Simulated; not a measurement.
**Debugging a calculation of InGaP2**

The input below was meant for crystalline InGaP2, with PBEsol, plane waves and PAW.

```yaml
crystal:
  lattice:
    - [2.0273717651, 1.1705036343, 6.6343427726]
    - [-2.0273717651, 1.1705036343, 6.6343427726]
    - [0.0, -2.3410072687, 6.6343427726]
  atoms:
    - { symbol: In, position: [0.119575, 0.119575, 0.119575] }
    - { symbol: Ga, position: [0.000219, 0.000219, 0.000219] }
    - { symbol: P, position: [0.500247, 0.500247, 0.500247] }
    - { symbol: P, position: [0.629958, 0.629958, 0.629958] }
basis:
  ecutwfc: 420
kpoints:
  mp_grid: { grid: [12, 12, 12] }
hamiltonian:
  xc: pbesol
scf:
  occupations: { method: gaussian, width: 0.1 }
  max_iter: 83
output:
  forces: true
  stress: true
  eigenvalues: true
```

Command:

```bash
dft run input.yaml --threads 1 --pin off --max-ram 2560MiB --backend cpu --events-out ev --progress --plain --runs-dir out
```

Output, shortened (HF is the Harris–Foulkes energy, dr2 the density residual in eV):

```text
Pseudopotential: P, paw, valence charge 5, recommended cutoff 420 eV (normal)
Crystal: 4 atoms, lattice volume = 94.462 Å³
Basis set: ecut = 420 eV, 1853 PW (Γ), FFT grids on a1−a3, a2−a3, a3, exchange–correlation on 60×60×96 points (8 copies of the dense FFT grid, shifted against one another)
Bands: 22, of which v1, the nominal top of the filled ones, is band 18 counted from 1 (17 counted from 0)
Symmetry: 6 space group operations
Space group: R3m (ITA 160), of the structure as read, at distance tolerance 4.6e-5 Å
k-points: 189 of 1728 (time reversal used)
PAW frozen core: In, regenerated for the run's functional, and the local potential with it (the file was generated under x = pbe(κ = 0.804, μ = 0.2195), c = pbe(β = 0.0667))
PAW frozen core: Ga, regenerated for the run's functional, and the local potential with it (the file was generated under x = pbe(κ = 0.804, μ = 0.2195), c = pbe(β = 0.0667))
PAW frozen core: P, regenerated for the run's functional, and the local potential with it (the file was generated under x = pbe(κ = 0.804, μ = 0.2195), c = pbe(β = 0.0667))
Initial density: superposition of atomic densities, corrected by the library's trained network
SCF iter   1: HF=-10748.619614 eV  Δρ=5.04e-3  dr2=4.84e-2
SCF iter   2: HF=-10748.607221 eV  Δρ=1.88e-3  dr2=5.33e-3
SCF iter   3: HF=-10748.606026 eV  Δρ=5.45e-4  dr2=5.02e-4
SCF iter   4: HF=-10748.606100 eV  Δρ=2.02e-4  dr2=4.82e-5
SCF iter   5: HF=-10748.606108 eV  Δρ=1.02e-4  dr2=1.12e-5
SCF iter   6: HF=-10748.606107 eV  Δρ=3.21e-5  dr2=1.19e-6
SCF iter   7: F=-10748.606109 eV  HF=-10748.606109 eV  Δρ=8.49e-6  dr2=8.70e-8
SCF 1 converged in 7 iterations: F = -10748.606109 eV  dr2 = 8.70e-8
SCF converged after 7 iterations
Free energy (F): -10748.606109 eV
E sigma→0 (E₀):  -10748.605873 eV
Entropy (-TS):   -0.000473 eV (-0.118 meV/atom)
Fermi energy:    6.720480 eV
--- Forces (eV/Å), atoms counted from 1 ---
  atom   1  In     0.00000000    -0.00000000     2.22948391
  atom   2  Ga     0.00000000     0.00000000    -2.23538528
  atom   3  P     -0.00000000    -0.00000000     1.77598289
  atom   4  P     -0.00000000     0.00000000    -1.77012094
--- Stress (GPa, compression-positive) ---
       -2.148659       0.000000       0.000000
        0.000000      -2.148659      -0.000000
        0.000000      -0.000000       1.778255
  P = ⅓ Tr σ = -0.8397 GPa (-8.397 kbar)
```

Problem. The run converged, but its numbers aren't those of the intended crystal and state. Why?

Solution. The fault is two atoms' positions swapped. Two unlike atoms sit on each other's sites. The cure is the atoms on their own sites.

Fix (which also takes the smearing and iteration limit of the reference run):

```diff
 crystal:
   atoms:
-    - { symbol: In, position: [0.119575, 0.119575, 0.119575] }
+    - { symbol: In, position: [0.500247, 0.500247, 0.500247] }
-    - { symbol: P, position: [0.500247, 0.500247, 0.500247] }
+    - { symbol: P, position: [0.119575, 0.119575, 0.119575] }
 scf:
-  occupations: { method: gaussian, width: 0.1 }
-  max_iter: 83
+  occupations: { method: gaussian, width: 0.02 }
```

With the mended input the run converges and gives a pressure of -2.60 GPa, a largest force of 0.057 eV/Å, a gap on the mesh of 0.48 eV. The faulty run's energy lay 286 meV per atom higher.

The mended run took 27 s on 1 thread of Intel(R) Xeon(R) 6975P-C (Granite Rapids), on a shared host, peak memory 0.61 GiB.